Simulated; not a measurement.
**Pd: stiffness from a series of strains**

```
CELL_PARAMETERS angstrom
0.00000 1.94490 1.94490
1.94490 0.00000 1.94490
1.94490 1.94490 0.00000
ATOMIC_POSITIONS crystal
Pd 0.00000 0.00000 0.00000
```

The geometry is COD entry 9008478, unchecked; take it as a test cell.

Spin polarisation is left out, and whether a magnetic state lies lower isn't shown here.

Method: DFT, PBE, all-electron LAPW, scalar-relativistic.

Sampling and basis: a Γ-centred 18×18×18 k mesh, Fermi–Dirac smearing of 0.05 eV, basis error target 0.25 meV/atom, no spin polarisation.

The strain is applied along the Cartesian axes of the cell as listed (γ is the engineering shear, twice εxy = εyz = εzx). Fractional coordinates are held (clamped ions).

σ is the change of stress from the unstrained cell, whose pressure is 7.51 GPa (positive in compression); in σ tension is positive, so slopes are stress–strain coefficients at that pressure. In a metal the k mesh adds noise.

Only quantities that a quadratic follows smoothly over the whole series are listed; rougher ones are left out.

```
      γ  σxy (GPa)
-0.0300      -2.37
-0.0200      -1.57
 0.0000       0.00
 0.0100       0.79
 0.0200       1.60
 0.0300       2.46
```

**Question.** Fit the series and read off the stiffness at zero strain.

**Answer.** Least-squares fits y = p0 + p1 x + p2 x² to the rows give σxy (GPa): p1 = 80.1, p2 = 58. So C44 (clamped ions) = 80 GPa.

**Question.** One run, at γ = -0.0100, is withheld. Predict its row.

**Answer.** The fits give -0.80; the run gave -0.78.

Timing: 7 timed runs behind this took 23 to 44 s of wall time each (median 43 s), on one thread of Intel Xeon Platinum 8488C (Sapphire Rapids), where recorded. Launch command of the longest: `dft run input.yaml --threads 1 --pin off --max-ram 3072MiB --backend cpu --events-out ev --progress --plain --runs-dir out`. Some hosts were shared with other jobs. The program was a development build.
